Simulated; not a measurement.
Zone-centre phonons of WN2: input and output

Method: DFT PBE+D3(BJ), scalar-relativistic, plane waves, PAW.

Launched with:
```bash
dft run input.yaml --threads 1 --pin off --max-ram 3072MiB --backend cpu --events-out ev --progress --plain --runs-dir out
```

Input (bare energies are in eV):
```yaml
crystal:
  lattice:
    - [1.5029797155, 0.8677457433, 4.7404327656]
    - [-1.5029797155, 0.8677457433, 4.7404327656]
    - [0.0, -1.7354914867, 4.7404327656]
  atoms:
    - { symbol: W, position: [0.0, 0.0, 0.0] }
    - { symbol: "N", position: [0.2601650515, 0.2601650515, 0.2601650515] }
    - { symbol: "N", position: [0.7398349485, 0.7398349485, 0.7398349485] }
basis:
  ecutwfc: 420
kpoints:
  mp_grid: { grid: [12, 12, 12] }
hamiltonian:
  xc: pbe
  dispersion: d3bj
scf:
  occupations: { method: gaussian, width: 0.01 }
output:
  eigenvalues: true
phonons:
  method: dfpt
  eigenvectors: true
```

The end of the output:
```
--- Phonons (Γ-DFPT): 4 representative perturbations + reference, on 476 of 1728 k-points (Σ response iterations 13) ---
  k mesh reduced under 2 symmetry operations, with k and −k counted as one. Each operation leaves every solved perturbation unchanged. A smaller set is not used because it would not reduce the number of displacements ...
  ASR residual: 6.477e-5 → 0.000e0 eV/Å²; symmetrization residual: 3.569e-6 eV/Å²
  pairwise dispersion correction: d3bj (s6 = 1.0, s8 = 0.7875, a1 = 0.4289, a2_bohr = 4.4407), with the weights of each atom's references fixed at the reference crystal's, and the forces and stress that the weights' published response gives ...
  ASR residual per site (eV/Å²): 6.48e-5 5.05e-5 5.05e-5
  Γ frequencies (cm⁻¹): -337.51 -337.51 0.00 0.00 0.00 474.21 614.45 614.45 672.71
  non-analytic LO–TO correction: not included (Born effective charges unavailable; polar crystals: no LO–TO splitting at Γ)
```

The run took 5.1 min on 1 thread of Intel(R) Xeon(R) Processor @ 2.50GHz (Skylake/Cascade Lake), on a shared host, peak memory 1.1 GiB.

Spin–orbit coupling is left out, which can shift energies with elements as heavy as these.

Negative frequencies stand for imaginary ones: the cell is unstable against these modes.